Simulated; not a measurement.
A sound run on CuNi (R-3m), total moment held at 0.6 μB (DFT, PBE, PAW with the program's default frozen-core files, scalar-relativistic):

```yaml
crystal:
  lattice:
    - [1.2389857026, 0.7153287289, 4.0715166638]
    - [-1.2389857026, 0.7153287289, 4.0715166638]
    - [0.0, -1.4306574578, 4.0715166638]
  atoms:
    - { symbol: Cu, position: [0.0, 0.0, 0.0] }
    - { symbol: Ni, position: [0.5, 0.5, 0.5], spin: 0.6 }
magnetization:
  spin_polarized: true
  initial_magnetization: 0.6
  spin_locking: { lock_magnetization: hard }
kpoints:
  mp_grid: { grid: [15, 15, 15] }
scf:
  occupations: { method: fermi_dirac, width: 0.05 }
  lower_state_search: "off"
hamiltonian:
  xc: pbe
  pseudopotentials: { kind: paw }
output:
  forces: true
  stress: true
  eigenvalues: true
```

It converged in 13 iterations. Site moments (μB): Cu1 0.04, Ni2 0.57. Cell moment 0.60 μB. Pressure 9.57 GPa.

The input is then changed, output keys apart:

```diff
-  mp_grid: { grid: [15, 15, 15] }
+  mp_grid: { grid: [12, 12, 12] }
-  xc: pbe
+  xc: revpbe
+accuracy: high
```

Task: How does the run end?

Result: The run converged. Free energy -12472.0487 eV against -12464.8063 eV (not comparable, since the functional, the files or the filling changed), cell moment 0.60 μB, pressure 13.60 GPa. These settings were drawn wide on purpose, so the numbers show their effect and aren't offered as converged values.
```
Warning: output.stress: scf.convergence.dr2_threshold = 1e-7 eV (the SCF's general default) is looser than the 2e-10 eV advised for a printed stress (1e-10 eV for each atom of the cell: 2). What an SCF threshold leaves in a stress goes as its square root, and in the free energy as the threshold itself, and one threshold admits the most on a small cell: of the crystals measured, under no hybrid fun …
basis.fft_grid_basis auto: the FFT boxes are laid along the combinations [[1, 0, -1], [0, 1, -1], [0, 0, 1]] of the cell's own vectors, 2.478, 2.478 and 4.316 Å long. The dense box has 20×20×36 points. Along the cell's own vectors, as sized, it would have 36×36×36, 3.24 times as many. Of the 12 symmetry operations that the crystal satisfies within crystal.symmetry.tolerance (time reversal apart; o …
Engine: dft
Pseudopotentials: kind: paw
Pseudopotential: Cu, paw, valence charge 19, recommended cutoff 420 eV (normal), Cu.paw
Pseudopotential: Ni, paw, valence charge 18, recommended cutoff 420 eV (normal), Ni.paw
Functional definition: revPBE
  parameter kappa = 1.245
  parameter beta = 0.06672455060314922
  exchange = pbe_x(kappa = kappa, mu = beta*pi^2/3)
  correlation = pbe_c(beta = beta)
Crystal: 2 atoms, lattice volume = 21.651 Å³
Basis set: ecut = 420 eV, 391 PW (Γ), FFT grids on a1−a3, a2−a3, a3, exchange–correlation on 40×40×72 points (8 copies of the dense FFT grid, shifted against one another)
Bands: 23, of which v1, the nominal top of the filled ones, is band 19 counted from 1 (18 counted from 0)
Symmetry: 12 space group operations
[...]
--- Forces (eV/Å), atoms counted from 1 ---
  atom   1  Cu    -0.00000000    -0.00000000     0.00000000
  atom   2  Ni    -0.00000000     0.00000000     0.00000000
  max |Σ_I F_I| component: 3.79e-29 eV/Å
--- Stress (GPa, compression-positive) ---
       13.550196       0.000000       0.000000
        0.000000      13.550196       0.000000
        0.000000       0.000000      13.700796
  P = ⅓ Tr σ = 13.6004 GPa (136.004 kbar)
--- Band table (eV; the first three rows and the last of 378) ---
  k-point 0 ↑: bands = ["-94.2660", "-85.0419", "-51.5995", "-51.5055", "-51.5055", "-45.3721", "-45.3721", "-45.1948", "8.9646", "13.3563", "15.4510", "15.4510", "15.8326", "15.8761", "15.8761", "16.7772", "16.7772", "17.6837", "17.8074", "17.8074", "23.5175", "40.5458", "41.9803"]
  k-point 1 ↑: bands = ["-94.2652", "-85.0403", "-51.5985", "-51.5134", "-51.5075", "-45.3839", "-45.3750", "-45.1934", "9.2136", "13.5034", "15.3775", "15.5375", "15.7315", "15.8884", "15.9201", "16.5712", "16.8201", "16.9963", "17.7747", "18.9114", "23.6220", "38.7100", "41.1658"]
  k-point 2 ↑: bands = ["-94.2626", "-85.0360", "-51.5957", "-51.5348", "-51.5129", "-45.4158", "-45.3829", "-45.1895", "9.9406", "13.8926", "15.1716", "15.3671", "15.7742", "15.9289", "16.0191", "16.2320", "16.7236", "16.9734", "17.6840", "20.2248", "24.0178", "34.7771", "38.3491"]
  k-point 188 ↓: bands = ["-94.2111", "-84.3412", "-51.5273", "-51.4604", "-51.4604", "-44.6287", "-44.6262", "-44.6262", "10.9701", "11.4771", "15.1424", "15.5867", "15.5867", "16.3814", "16.4707", "16.4707", "17.0017", "17.0017", "18.0592", "18.0592", "32.1456", "32.5108", "41.9450"]
```

Cost: of two timed runs behind this (inputs of 2 atoms), the shorter took 23 s of wall time and the longer 37 s, on one thread of Arm Neoverse V1. Launch command: `dft run input.yaml --threads 1 --pin off --max-ram 3072MiB --backend cpu --events-out ev --progress --plain --runs-dir out`. The hosts were shared, and the program was a development build.
